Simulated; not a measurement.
# What a change of settings does to a run on MgCd

The cell is COD entry 2310317, as deposited and not checked against the literature; nothing was relaxed.

First run: DFT, PBE, all-electron LAPW, scalar-relativistic.

Command: `dft run input.yaml --threads 1 --pin off --max-ram 4096MiB --backend cpu --events-out ev --progress --plain --runs-dir out` The run took 99 s on 1 thread of Arm Neoverse V1 (shared host), peak memory 0.75 GiB.

```yaml
crystal:
  lattice:
    - [5.0051, 0.0, 0.0]
    - [0.0, 3.2271, 0.0]
    - [0.0, 0.0, 5.277]
  atoms:
    - { symbol: Mg, position: [0.25, 0.5, 0.682] }
    - { symbol: Mg, position: [0.75, 0.5, 0.318] }
    - { symbol: Cd, position: [0.25, 0.0, 0.177] }
    - { symbol: Cd, position: [0.75, 0.0, 0.823] }
kpoints:
  mp_grid: { grid: [7, 11, 7] }
  band_path:
    path:
      - [0.0, 0.0, 0.0]
      - [0.5, 0.0, 0.0]
      - [0.5, 0.5, 0.0]
      - [0.0, 0.5, 0.0]
      - [0.0, 0.0, 0.0]
      - [0.0, 0.0, 0.5]
      - [0.5, 0.0, 0.5]
      - [0.5, 0.5, 0.5]
      - [0.0, 0.5, 0.5]
    npoints: 14
scf:
  occupations: { method: fermi_dirac, width: 0.05 }
hamiltonian:
  xc: pbe
  pseudopotentials: { kind: all_electron, lapw: { basis_error: 0.0005 } }
output:
  forces: true
  stress: true
  eigenvalues: true
  populations: true
  dos: { projected: true, de: 0.2, e_range: [-14, 8] }
```

Result: converged; pressure 0.66 GPa; largest force 0.068 eV/Å; no gap on the k mesh; 10 SCF iterations.

A second input differs as follows:

```diff
@@ -24,5 +24,6 @@
     npoints: 14
 scf:
-  occupations: { method: fermi_dirac, width: 0.05 }
+  occupations: { method: methfessel_paxton, width: 5.0 }
+  max_iter: 60
 hamiltonian:
   xc: pbe
@@ -33,4 +34,3 @@
   eigenvalues: true
   populations: true
-  dos: { projected: true, de: 0.2, e_range: [-14, 8] }
```

Problem. What is wrong with it, and what does the program do?

Solution. The fault is a smearing of electronvolts. The run converged; energy at zero smearing -92.4 meV/atom from the first run; pressure 0.37 GPa; largest force 0.047 eV/Å; no gap on the k mesh; 9 SCF iterations. Such numbers aren't properties of the crystal. The log ends:
```
  site symbol       q [e]
     0     Mg     11.3180
     1     Mg     11.3180
     2     Cd     47.6804
     3     Cd     47.6804
  spilling = 0.016693 (of n_electrons = 120.000000)
```
